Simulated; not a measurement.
## CH (P-3m1): the band gap by level of theory

All numbers come from an electronic-structure code. Calculated for a static, non-magnetic cell.

The cell is a 4-atom cell of CH (P-3m1) from a materials database; cell and atoms were relaxed with r2SCAN+rVV10. The symmetry is P-3m1 (No. 164, trigonal); a = 2.525 Å, c = 4.620 Å in the conventional setting, 6.38 Å³ an atom. H is surrounded by 1 C at 1.10 Å; C is surrounded by 1 H at 1.10 Å and 3 C at 1.53 Å.

```
H C
1.0
     2.52469    0.00000    0.00000
    -1.26235    2.18645    0.00000
     0.00000    0.00000    4.61957
H C
2 2
Direct
  0.33333 0.66667 0.78893
  0.66667 0.33333 0.21107
  0.33333 0.66667 0.54974
  0.66667 0.33333 0.45026
```

Relaxed lattice by functional, symmetry kept:
```tsv
functional	k mesh	a (Å)	c (Å)	volume (Å³/atom)
PBE-D3(BJ)	12×12×6	2.531	4.611	6.39
r2SCAN+rVV10	12×12×6	2.525	4.620	6.38
PBE-D4	12×12×6	2.531	4.674	6.48
```

On this one geometry the levels give:
```
                                    level       k mesh  gap (eV)    kind     edges  least direct gap (eV)        rough cost
                                      LDA      12×12×6      3.38  direct         A                   3.38    3 core-seconds
                                      PBE      12×12×6      3.65  direct         A                   3.65    4 core-seconds
                                   r2SCAN      12×12×6      3.91  direct         A                   3.91    7 core-seconds
                                    HSE06        9×9×4      4.82  direct         A                   4.82   90 core-seconds
                                 DDH-PBE0        9×9×4      5.87  direct         A                   5.87  2.4 core-minutes
                                     PBE0        9×9×4      5.55  direct         A                   5.55   90 core-seconds
                                  LC-ωPBE  9×9×4 alone     10.02  direct         A                  10.02   60 core-seconds
                             Hartree-Fock        9×9×4     11.71  direct         A                  11.71  100 core-seconds
 G0W0@PBE (76 empty bands, 120 eV, 6×6×4)        6×6×4      5.30       –  A (mesh)                      –   40 core-seconds
G0W0@PBE (188 empty bands, 220 eV, 6×6×4)        6×6×4      5.59       –  A (mesh)                      –    3 core-minutes
```
PBE: smearing of 0.02 eV; the others have fixed occupations.
Wave cutoffs: 420 eV, 500 eV (r2SCAN).
A mesh marked alone had no extra points solved.
The G0W0 gap is PBE's gap over the path plus the quasiparticle shift read on the mesh. No extrapolation in bands, cutoff or mesh was made for G0W0.
Costs come from shared machines and give only the order; PBE's includes the band path. The runs had 2 threads of Arm Neoverse N1, with other jobs on the host.

The HSE06 gap is direct at A: 4.82 eV.

Taking G0W0@PBE (188 empty bands, 220 eV, 6×6×4), 5.59 eV, as the yardstick (a computed one, not at the basis limit), PBE0 comes nearest, -0.04 eV off, at about 12 times r2SCAN's cost; G0W0 itself took about 28 times r2SCAN's cost. The others: DDH-PBE0 +0.28, HSE06 -0.77, r2SCAN -1.68, PBE -1.94, LDA -2.21, LC-ωPBE +4.43, Hartree-Fock +6.12 eV. The yardstick still moved by +0.29 eV in its last step of bands and cutoff, so this order can change. r2SCAN covers 22 % of the step from PBE to HSE06, while HSE06 needs about 12 times r2SCAN's cost (on a coarser mesh). Among these functionals the gap stays direct.

r2SCAN (ground state on 9×9×4): ε∞: 3.47 along x and y, 3.24 along z. Born charges, averaged over directions: H -0.09, C +0.09 e. PBE (ground state on 9×9×4): ε∞: 3.51 along x and y, 3.30 along z. Born charges, averaged over directions: H -0.09, C +0.09 e.

The meshes of the hybrids are coarse, so their gaps aren't converged to the digits shown.
